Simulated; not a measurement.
HfCo (Cmcm), DFT, PBE, PAW with the program's default frozen-core files, scalar-relativistic.

Command: `dft run input.yaml --threads 2 --pin off --max-ram 6144MiB --backend cpu --events-out ev --progress --plain --runs-dir out`

```yaml
crystal:
  lattice:
    - [1.58300207, -4.69879556, 0.0]
    - [1.58300207, 4.69879556, 0.0]
    - [0.0, 0.0, 4.17999741]
  atoms:
    - { symbol: Hf, position: [0.85948194, 0.14051806, 0.75] }
    - { symbol: Hf, position: [0.14051806, 0.85948194, 0.25] }
    - { symbol: Co, position: [0.58482754, 0.41517246, 0.75], spin: 0.185 }
    - { symbol: Co, position: [0.41517246, 0.58482754, 0.25], spin: 0.185 }
magnetization:
  spin_polarized: true
  initial_magnetization: 0.37
  spin_locking: { lock_magnetization: hard }
kpoints:
  mp_grid: { grid: [10, 10, 7] }
scf:
  occupations: { method: fixed }
  max_iter: 50
  lower_state_search: "off"
hamiltonian:
  xc: pbe
  pseudopotentials: { kind: paw }
output:
  forces: true
  stress: true
  eigenvalues: true
```

Output:

```
Error: inconsistent input (scf.occupations.method, magnetization.initial_magnetization): a σ = 0 step fill (method: fixed, or a smearing width below the step floor) with lock_magnetization: hard fills the spin channels independently at N_up = (N_el + M)/2 = 43.185 and N_down = (N_el − M)/2 = 42.815 (N_el = 86, M = 0.37) — both must be integers for a σ = 0 step fill; set magnetization.initial_magnetization to an even integer, or use a smearing method with a finite width, such as fermi_dirac
```

**Question.** What is wrong with this input?

**Answer.** Fixed occupations need whole electron counts in each spin channel, which a fractional held moment doesn't give.

The run behind this (4 atoms in its input) lasted 0.06 s of wall time on 2 threads of Arm Neoverse V2, with a peak memory of 0.078 GiB. The host was shared with other jobs. The program was a development build.
